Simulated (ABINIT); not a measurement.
A run of ABINIT 10.8.3 (patched build):

run.abi

```
# Datasets: ground state, then fixed potential
ndtset 2

# Pseudopotentials
pp_dirpath "./"
pseudos "Se.GGA_PBE-JTH.xml, Ti.GGA_PBE-JTH.xml"

# Structure
acell 3*1.0 Angstrom
rprim
     3.5360000000     0.0000000000     0.0000000000
    -1.7680000000     3.0622658278     0.0000000000
     0.0000000000     0.0000000000     6.0040000000
ntypat 2
znucl 34 22
natom 3
typat 1 1 2
xred
     0.6666666667     0.3333333333     0.7448000000
     0.3333333333     0.6666666667     0.2552000000
     0.0000000000     0.0000000000     0.0000000000

# Plane-wave basis
ecut 15.0
pawecutdg 30.0

# Exchange and correlation
ixc 23

# Bands and occupations
occopt 3
tsmear 0.05 eV

# SCF cycle
nstep 100

# Output
iomode 3
prtwf 0
prteig 0
prtebands 0
enunit 2
prtden1 1

# Dataset 1
kptopt1 1
ngkpt1 9 9 5
nshiftk1 1
shiftk1 0.0 0.0 0.0
nband1 16
tolvrs1 1.0e-9

# Dataset 2: bands along G-M-K-G-A-L-H-A
iscf2 -2
getden2 1
nband2 20
nbdbuf2 2
tolwfr2 1.0e-12
kptopt2 -7
ndivsm2 8
prteig2 1
kptbounds2
     0.0000000000     0.0000000000     0.0000000000
     0.5000000000     0.0000000000     0.0000000000
     0.3333333333     0.3333333333     0.0000000000
     0.0000000000     0.0000000000     0.0000000000
     0.0000000000     0.0000000000     0.5000000000
     0.5000000000     0.0000000000     0.5000000000
     0.3333333333     0.3333333333     0.5000000000
     0.0000000000     0.0000000000     0.5000000000
```

Potentials or basis: JTH PAW PBE v2.0.

Launch:

```console
$ abinit run.abi > log 2>&1
```

Hardware: 1 thread of Arm Neoverse V1, on a shared host.

Task: Estimate the wall time of this run.

Result: Run time: 80 s on 1 thread of Arm Neoverse V1 (shared host), peak memory 0.14 GiB. Counts: scf iterations 13, k points 50, bands 16, plane waves 1230.
